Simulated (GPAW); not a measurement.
A run of GPAW 26.7.0:

Contents of run.py:

```python
from ase.filters import FrechetCellFilter
from ase.io import read, write
from ase.optimize import BFGS
from ase.units import GPa
from gpaw import GPAW, PW

atoms = read('PbO.xyz')

calc = GPAW(mode=PW(800),
            xc='LDA',
            kpts={'size': (4, 4, 4), 'gamma': True},
            occupations={'name': 'fermi-dirac', 'width': 0.05},
            nbands=33,
            convergence={'density': 1e-05, 'forces': 0.0001},
            maxiter=150,
            txt='gpaw.txt')
atoms.calc = calc
opt = BFGS(FrechetCellFilter(atoms, scalar_pressure=10 * GPa), trajectory='relax.traj', logfile='-')
done = opt.run(fmax=0.02, steps=60)
calc.write('gs.gpw')
write('result.traj', atoms)
print('Converged:', done)
print('Cell:', atoms.cell.cellpar().round(4))
print('Volume:', round(atoms.get_volume(), 4))
print(atoms.get_scaled_positions().round(5))
```

The input PbO.xyz:

```xyz
4
Lattice="3.9900000000 0.0000000000 0.0000000000 0.0000000000 3.9900000000 0.0000000000 0.0000000000 0.0000000000 5.0100000000" Properties=species:S:1:pos:R:3 pbc="T T T"
Pb     1.9950000000      0.0000000000      3.8076000000
Pb     0.0000000000      1.9950000000      1.2024000000
O      1.9950000000      1.9950000000      0.0000000000
O      0.0000000000      0.0000000000      0.0000000000
```

Potentials or basis: the program's PAW data sets (release 1.2.1) made for this functional, pw.

Run with:

```bash
$ OMP_NUM_THREADS=1 python run.py
```

Hardware: 1 thread of Arm Neoverse V2, on a shared host.

Q: How long does it take, and how much memory?

A: It took 7.5 min on 1 thread of Arm Neoverse V2, with other jobs on the host, peak memory 0.4 GiB. Counts: scf iterations 156, plane waves 4118, bands 33, k points 18, ion steps 13.
